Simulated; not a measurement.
## TePt: frozen-core PAW against all-electron methods

```xyz
4
Lattice="1.9816 1.1441 6.6610 -1.9816 1.1441 6.6610 0.0000 -2.2881 6.6610" Properties=species:S:1:pos:R:3 pbc="T T T"
Te    0.0000    0.0000   11.9499
Te    0.0000    0.0000    8.0332
Pt    0.0000    0.0000   17.3920
Pt    0.0000    0.0000    2.5911
```

Atom numbers follow the list: Te1, Te2, Pt3, Pt4.

The cell comes from COD entry 1535251, which wasn't checked; take it as a given geometry. It differs from other determinations.

Spin–orbit coupling is left out, though it moves levels of the heavy atoms by tenths of an eV or more.

Methods: DFT, PBE, PAW with the program's default frozen-core files, scalar-relativistic; DFT, PBE, all-electron LAPW, scalar-relativistic.

For PAW: a Γ-centred 11×11×11 k mesh, Fermi–Dirac smearing of 0.08 eV, cutoff 420 eV, no spin polarisation. LAPW targets a basis error of 0.5 meV/atom. The runs share mesh, smearing and spin set-up. Plane-wave (PAW) pressures include the program's estimate of the Pulay term.

Stress and pressure are positive in compression.

Levels count from the Fermi level.

PAW results:

```csv
quantity,PAW
pressure (GPa),5.04
stress xx (GPa),5.37
stress zz (GPa),4.38
"force on Te1, z (eV/Å)",0.366
"force on Pt3, z (eV/Å)",-0.120
highest filled level at H0 (eV),-0.372
lowest empty level at H0 (eV),1.134
highest filled level at S0 (eV),-0.714
lowest empty level at S0 (eV),1.192
highest filled level at Γ (eV),-1.750
lowest empty level at Γ (eV),0.696
```

(1) What does LAPW (all electrons) give for the same quantities?

## Answers

(1) 
```json
{"quantity": "pressure (GPa)", "LAPW": "5.04"}
{"quantity": "stress xx (GPa)", "LAPW": "5.38"}
{"quantity": "stress zz (GPa)", "LAPW": "4.38"}
{"quantity": "force on Te1, z (eV/Å)", "LAPW": "0.366"}
{"quantity": "force on Pt3, z (eV/Å)", "LAPW": "-0.123"}
{"quantity": "highest filled level at H0 (eV)", "LAPW": "-0.371"}
{"quantity": "lowest empty level at H0 (eV)", "LAPW": "1.135"}
{"quantity": "highest filled level at S0 (eV)", "LAPW": "-0.713"}
{"quantity": "lowest empty level at S0 (eV)", "LAPW": "1.193"}
{"quantity": "highest filled level at Γ (eV)", "LAPW": "-1.752"}
{"quantity": "lowest empty level at Γ (eV)", "LAPW": "0.696"}
```

Cost: of two timed runs behind this (inputs of 4 atoms), the shorter took 72 s of wall time and the longer 8.4 min, on one thread (processor not recorded). The program was a development build.
